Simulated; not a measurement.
The system is LaH3.

```
CELL_PARAMETERS angstrom
0.00000 2.78648 2.78648
2.78648 0.00000 2.78648
2.78648 2.78648 0.00000
ATOMIC_POSITIONS crystal
La 0.00000 0.00000 0.00000
H 0.25000 0.25000 0.25000
H 0.75000 0.75000 0.75000
H 0.50000 0.50000 0.50000
```

The cell comes from a database or a generator and needn't be the stable form of this composition.

- Program: an electronic-structure code
- Task: relaxation of cell and atoms
- Functional: PBE
- Dispersion: D4
- Potentials or basis: built-in PAW
- Cutoff: 420 eV (not typed: the program's choice for these potentials)
- k mesh: 8 × 8 × 8
- Occupations: fermi-dirac, width 0.05 eV
- Spin: no spin polarisation

At the start: volume 10.82 Å³/atom.

Question: How do energy, volume and symmetry change on relaxing?

Answer: It ends after 4 steps and the volume is 10.30 Å³/atom (-4.8 %); space group Fm-3m (No. 225, to 0.05 Å).

The path:
```
step  energy change (eV)  largest force (eV/Å)  volume (Å³)
   1              0.0000                0.0000        43.27
   2             -0.0261                0.0000        41.41
   3             -0.0266                0.0000        41.19
   4             -0.0251                0.0000        41.19
```

Final structure:
```xyz
4
Lattice="0.0000 2.7410 2.7410 2.7410 0.0000 2.7410 2.7410 2.7410 0.0000" Properties=species:S:1:pos:R:3 pbc="T T T"
La    0.0000    0.0000    0.0000
H     1.3705    1.3705    1.3705
H     4.1115    4.1115    4.1115
H     2.7410    2.7410    2.7410
```

Caveat: the plane-wave basis is chosen anew once the cell has moved, so the energies of steps on either side of that aren't comparable; pairwise dispersion overbinds metals, which lowers pressure and volume.

Timing: the PBE+D4 cell relaxation behind this (4 atoms in its input) took 5.9 s on 2 threads of Arm Neoverse V1, with a peak memory of 0.31 GiB. Command: `dft run input.yaml --threads 2 --pin off --max-ram 5632MiB --backend cpu --events-out ev --progress --plain --runs-dir out`. The host was shared with other jobs. The program was a development build.
